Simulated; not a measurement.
A 5-atom cell of CsHgF3 started from a crystallographic database was relaxed with 4 functionals in a plane-wave code, cell and atoms free, the symmetry of the start kept (meshes: PBE 6×6×6, r2SCAN 6×6×6, PBEsol 6×6×6, LDA 6×6×6). The values are computed, spin-unpolarised, and not measurements.

The PBEsol result:
```cif
data_structure
_symmetry_space_group_name_H-M 'Pm-3m'
_symmetry_Int_Tables_number 221
_cell_length_a 4.5716
_cell_length_b 4.5716
_cell_length_c 4.5716
_cell_angle_alpha 90.000
_cell_angle_beta 90.000
_cell_angle_gamma 90.000
_cell_volume 95.54
loop_
_atom_site_label
_atom_site_type_symbol
_atom_site_symmetry_multiplicity
_atom_site_Wyckoff_symbol
_atom_site_fract_x
_atom_site_fract_y
_atom_site_fract_z
_atom_site_occupancy
Cs1 Cs 1 a 0.00000 0.00000 0.00000 1
Hg1 Hg 1 b 0.50000 0.50000 0.50000 1
F1 F 3 c 0.00000 0.50000 0.50000 1
```

Space group Pm-3m (No. 221), cubic; a = 4.572 Å in the conventional setting, 19.11 Å³ an atom. Cs is surrounded by 12 F at 3.23 Å; Hg is surrounded by 6 F at 2.29 Å; F is surrounded by 2 Hg at 2.29 Å and 4 Cs at 3.23 Å.

(1) Order the functionals by the relaxed volume, smallest first.
A. LDA
B. r2SCAN
C. PBE
D. PBEsol

(2) How does the cell change with LDA?

(3) How does the cell change with PBE?

(4) Held at the r2SCAN cell, what mean stress do LDA and PBE find, and does its sign point to their own minimum?

## Answers

(1) A (18.10 Å³/atom), D (19.11 Å³/atom), B (19.28 Å³/atom), C (20.32 Å³/atom).

(2) a = 4.490 Å; the volume differs by -5.3 % from PBEsol's. Around Cs lie 12 F at 3.17 Å; around Hg lie 6 F at 2.24 Å; around F lie 2 Hg at 2.24 Å and 4 Cs at 3.17 Å.

(3) a = 4.666 Å; the volume differs by +6.3 % from PBEsol's. Cs is surrounded by 12 F at 3.30 Å; Hg is surrounded by 6 F at 2.33 Å; F is surrounded by 2 Hg at 2.33 Å and 4 Cs at 3.30 Å.

(4) Yes. LDA -3.81 GPa, and its relaxed volume is -6.1 % from r2SCAN's; PBE +2.96 GPa, and its relaxed volume is +5.4 % from r2SCAN's. Compression counts positive, so a positive stress asks for a larger cell.

Wall time of the runs with 5 atoms in the input: LDA single point, 1.4 s; PBE band structure, 2.3 s; PBE relaxation, 5.6 s; LDA relaxation, 6.5 s; PBEsol relaxation, 7.1 s; r2SCAN relaxation, 13 s. They ran on 2 threads (processor not recorded). Launch command: `dft run input.yaml --threads 2 --pin off --max-ram 18432MiB --backend cpu --events-out ev --progress --plain --runs-dir out`. The times give a sense of scale, and aren't a controlled comparison. The program was a development build.
